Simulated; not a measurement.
The system is Bi2Te2S (Tetradymite).

```
CELL_PARAMETERS angstrom
2.16272 1.24864 10.02359
-2.16272 1.24864 10.02359
0.00000 -2.49729 10.02359
ATOMIC_POSITIONS crystal
Bi 0.39200 0.39200 0.39200
Bi 0.60800 0.60800 0.60800
Te 0.78800 0.78800 0.78800
Te 0.21200 0.21200 0.21200
S 0.00000 0.00000 0.00000
```

Base run:

| Item | Value |
| --- | --- |
| Program | unnamed code |
| Functional | LDA |
| Potentials or basis | built-in PAW |
| Cutoff | 420 eV (not typed: the program's choice for these potentials) |
| k mesh | 7 × 7 × 7 |
| Occupations | fermi-dirac, width 0.05 eV |
| Spin | no spin polarisation |

Its results: band gap on the k mesh 0.15 eV, direct; pressure -5.2 GPa; largest force 0.843 eV/Å.

Question: After a change of settings the same cell gave: band gap on the k mesh 0.17 eV, direct; pressure -4.0 GPa; largest force 0.774 eV/Å. Which change was it?
A. functional from LDA to PBEsol
B. functional from LDA to r2SCAN; cutoff from 420 eV (not typed: the program's choice for these potentials) to 500 eV (not typed: the program's choice for these potentials)
C. functional from LDA to PBE

Answer: A.

PBEsol binds less tightly than LDA, so the same cell stands under more pressure.

Caveats: spin-orbit coupling is left out, which as a rule narrows the gap of such compounds by several tenths of an eV; the PAW data sets come from PBE, with cores solved anew for the run's functional, which leaves a small shift of forces and pressure.

Wall-clock times with 5 atoms in the input: PBE band structure, 30 s; PBEsol band structure, 32 s; LDA band structure, 47 s; r2SCAN band structure, 75 s. They ran on one thread of Intel Xeon at 2.3 GHz. The times give a sense of scale, and aren't a controlled comparison. The hosts were shared, so the times are rough. The program was a development build.
